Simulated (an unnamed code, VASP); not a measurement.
# One calculation of BN, two programs

INCAR

```
SYSTEM = BN
PREC = Accurate
ENCUT = 480
EDIFF = 1E-6
ISMEAR = -1
SIGMA = 0.05
LREAL = .FALSE.
LASPH = .TRUE.
NELM = 80
ALGO = Normal
ISIF = 3
LWAVE = .FALSE.
LCHARG = .FALSE.
GGA = PE
IBRION = 2
NSW = 40
EDIFFG = -0.005
```

KPOINTS

```
regular mesh
0
G
  12 12 12
  0 0 0
```

Contents of POSCAR:

```
BN
1.0
    1.2511217832      0.7223354983      3.3729344033
   -1.2511217832      0.7223354983      3.3729344033
    0.0000000000     -1.4446709966      3.3729344033
N B
1 1
Direct
    0.6672382000      0.6672382000      0.6672382000
    0.0003288000      0.0003288000      0.0003288000
```

Contents of input.yaml:

```yaml
crystal:
  lattice:
    - [1.2511217832, 0.7223354983, 3.3729344033]
    - [-1.2511217832, 0.7223354983, 3.3729344033]
    - [0.0, -1.4446709966, 3.3729344033]
  atoms:
    - { symbol: "N", position: [0.6672382, 0.6672382, 0.6672382] }
    - { symbol: B, position: [0.0003288, 0.0003288, 0.0003288] }
hamiltonian:
  xc: pbe
  pseudopotentials: { kind: paw }
kpoints:
  mp_grid: { grid: [12, 12, 12] }
scf:
  occupations: { method: fermi_dirac, width: 0.05 }
output:
  forces: true
  stress: true
  eigenvalues: true
  write_density: true
  write_potential: true
  elf: true
  volumetric_format: npy
relax:
  f_tol: 0.01
  max_steps: 40
  cell: { stress_tol: 0.05 }
```

The cell is a database's computed one.

Alike in both runs: task relaxation of cell and atoms; functional PBE; k mesh 12 × 12 × 12; occupations fermi-dirac, width 0.05 eV; no spin polarisation.

```csv
,VASP,unnamed code
version,VASP 6.6.1,unnamed code
potentials or method,"VASP PAW PBE potentials, release 64 (N_s, B_s)",unnamed-code PAW
plane-wave cutoff (eV),480,420
valence electrons in the cell,8,8
```

```tsv
	VASP	unnamed code	unnamed code less VASP
gap on the k mesh at the Fermi level, each at its own relaxed structure (eV)	4.47	4.39	-0.081
relaxed volume (Å³/atom)	10.54	11.42	+0.883
relaxed cell length with the largest relative difference (Å)	4.112	4.424	+0.3120
energy change over the relaxation (meV/atom)	-8	-11	-3.5
```

One of these differences is far larger than is usual between the two programs; its cause wasn't traced.

Caveats: the volume moved by over 15 %; the plane-wave basis is chosen anew once the cell has moved, so the energies of steps on either side of that aren't comparable (unnamed code); the pressure holds a Pulay correction of +0.5 GPa for the finite cutoff (unnamed code). A k mesh can miss the band edges.

How long it took:

|  | VASP | unnamed code |
| --- | --- | --- |
| wall time | not given | 67 s |
| run on | 1 core | 2 threads |
| processor | Intel Xeon Platinum 8375C (Ice Lake) | Arm Neoverse V1 |
| launch command | `mpirun -np 1 vasp_std > vasp.out` | `dft run input.yaml --threads 2 --pin off --max-ram 5632MiB --backend cpu --events-out ev --progress --plain --runs-dir out` |

Each time is that of a single run on a shared host, so it is rough. The unnamed code's time covers its whole relaxation, of 25 steps. The unnamed code was a development build.
